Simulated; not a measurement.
An input for Li₂CO₃

```yaml
crystal:
  lattice:
    - [4.17942, -2.48688, 0.0]
    - [4.17942, 2.48688, 0.0]
    - [-2.59691, 0.0, 5.62306]
  atoms:
    - { symbol: Li, position: [0.7514, 0.6422, 0.3334] }
    - { symbol: Li, position: [0.3578, 0.2486, 0.1666] }
    - { symbol: Li, position: [0.2486, 0.3578, 0.6666] }
    - { symbol: Li, position: [0.6422, 0.7514, 0.8334] }
    - { symbol: C, position: [0.9335, 0.0665, 0.75] }
    - { symbol: C, position: [0.0665, 0.9335, 0.25] }
    - { symbol: O, position: [0.6787, 0.3213, 0.75] }
    - { symbol: O, position: [0.3213, 0.6787, 0.25] }
    - { symbol: O, position: [0.2094, 0.0832, 0.8133] }
    - { symbol: O, position: [0.9168, 0.7906, 0.6867] }
    - { symbol: O, position: [0.7906, 0.9168, 0.1867] }
    - { symbol: O, position: [0.0832, 0.2094, 0.3133] }
kpoints:
  mp_grid: { grid: [6, 6, 4] }
scf:
  occupations: { method: fermi_dirac, width: 0.02 }
  algorithm: direct_min
hamiltonian:
  xc: pbe
  pseudopotentials: { kind: nc }
output:
  forces: true
  stress: true
  populations: true
  efg:
    quadrupole_moments_barn: { Li: -0.0401, O: -0.02558 }
    contact_densities: true
```

```sh
dft run input.yaml --threads 1 --pin off --max-ram 2560MiB --backend cpu --events-out ev --progress --plain --runs-dir out
```

Problem. Does this calculation finish, and if not, why?

Solution. The input was rejected before any iteration. The program says:

```
Error: output.efg without hamiltonian.pseudopotentials.kind: paw|paw_fr|all_electron or hamiltonian.pseudopotentials.kind: all_electron — the all-electron EFG reconstruction needs the PAW one-centre densities; drop the efg request, or set kind: paw (paw_fr under spin-orbit coupling) (under a functional that reads the kinetic-energy density, kind: paw is refused in some combinations and carries risks of its own in the rest: see hamiltonian.xc for the refusals and hamiltonian.pseudopotentials.kind for the risks, both in the input reference; kind: paw is refused beside gw.static_remainder)
```

Against a sound input the change was `scf.algorithm`: not typed → direct_min; `hamiltonian.pseudopotentials`: {kind: paw} → {kind: nc}. The message points to `hamiltonian.pseudopotentials`.

With the sound settings the run converges and gives V_zz (10²¹ V/m²) Li 0.089 (η 0.75), C 2.68 (η 0.14), O7 -11.81 (η 0.94), O9 12.19 (η 0.91); a site carries the number of its first atom in the input. At this cell the principal stresses reach 6 GPa in size with PBE, which can matter for small gradients. The largest force is 1.0 eV/Å, so the atoms aren't at the calculated equilibrium and relaxing them would move these values. With these PAW files V_zz is typically within 2 to 3 % of all-electron values, but misses above 10 % occur on Li.
